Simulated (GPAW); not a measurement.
Crystal: Ag3Au.

```
CELL_PARAMETERS angstrom
4.11109 0.00000 0.00000
0.00000 4.11109 0.00000
0.00000 0.00000 4.11109
ATOMIC_POSITIONS crystal
Au 0.00000 0.00000 0.00000
Ag 0.50000 0.50000 0.00000
Ag 0.00000 0.50000 0.50000
Ag 0.50000 0.00000 0.50000
```

The cell comes from a database or a generator and needn't be the stable form of this composition.

```yaml
Program: GPAW 26.7.0
Task: relaxation of cell and atoms
Functional: PBEsol
Dispersion: D3(BJ)
Potentials_or_basis: PAW data sets generated in the run's folder for this functional
Cutoff: 600 eV
Basis: pw
k_mesh: 6 × 6 × 6
Occupations: fermi-dirac, width 0.05 eV
Spin: no spin polarisation
```

At the start: pressure -9.4 GPa; volume 17.37 Å³/atom.

Q: Where does the relaxation end?

A: Over 5 steps the energy falls by 40.4 meV/atom and the volume is 16.11 Å³/atom (-7.3 %); space group Pm-3m (No. 221, to 0.05 Å).

Step by step:
```csv
step,energy change (eV),largest force (eV/Å),pressure (GPa),volume (Å³)
1,0.0000,0.0000,-9.38,69.48
2,-0.0416,0.0000,-8.29,68.73
3,-0.1576,0.0000,1.76,63.73
4,-0.1614,0.0000,-0.22,64.52
5,-0.1614,0.0000,0.00,64.43
```

Final structure:
```cif
data_structure
_symmetry_space_group_name_H-M 'P 1'
_symmetry_Int_Tables_number 1
_cell_length_a 4.0090
_cell_length_b 4.0090
_cell_length_c 4.0090
_cell_angle_alpha 90.000
_cell_angle_beta 90.000
_cell_angle_gamma 90.000
_cell_volume 64.43
loop_
_atom_site_label
_atom_site_type_symbol
_atom_site_fract_x
_atom_site_fract_y
_atom_site_fract_z
_atom_site_occupancy
Au1 Au 0.00000 0.00000 0.00000 1
Ag1 Ag 0.50000 0.50000 0.00000 1
Ag2 Ag 0.00000 0.50000 0.50000 1
Ag3 Ag 0.50000 0.00000 0.50000 1
```

Caveat: with these Cu and Au data sets, volumes or pressures lay over 1.5 % or 2 GPa off other programs in two to four cells of ten; the real-space grid changes only in steps as the cell moves; pairwise dispersion overbinds metals, which lowers pressure and volume.

The PBEsol+D3(BJ) cell relaxation behind this (4 atoms in its input) took 3.4 min of wall time on one thread of Arm Neoverse V2. The host was shared with other jobs.
